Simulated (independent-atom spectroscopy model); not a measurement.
PdSeO₃: microprobe k-ratios

Material: PdSeO₃, density 5.12 g/cm³ (from a cell in the Crystallography Open Database). Simulated microprobe data: single-scattering Monte Carlo (8000 tracks, Dirac elastic cross sections, Joy-Luo stopping), k-ratios against notional pure-element standards, absorption on the way out, no fluorescence or Coster-Kronig feeding. H to Be give no line. Absorption of lines under 1 keV comes from tables that are poor there, so their k-ratios are uncertain by tens of per cent; lines near an edge of the matrix are ill-defined too.

Input settings:

```yaml
task: "epma"
elements: ["Pd", "Se", "O"]
counts: [1, 1, 3]
density: 5.12   # g/cm^3
beam_energy: 15.0   # keV
take_off_angle: 40   # deg
```

Beam 15 keV at normal incidence, take-off angle 40°.

| line | mass share (%) | k-ratio | k / mass fraction | escaping fraction | mean depth (nm) |
| --- | --- | --- | --- | --- | --- |
| Pd Lα | 45.6 | 0.400 | 0.88 | 0.84 | 320 |
| Se Lα | 33.8 | 0.248 | 0.73 | 0.59 | 350 |
| O Kα | 20.6 | 0.0640 | 0.31 | 0.17 | 370 |

Run: 0.55 s of CPU time on 1 thread of Intel(R) Xeon(R) Processor @ 2.60GHz (shared host), peak memory 0.87 GiB. The time includes the standards where they had not yet been cached.
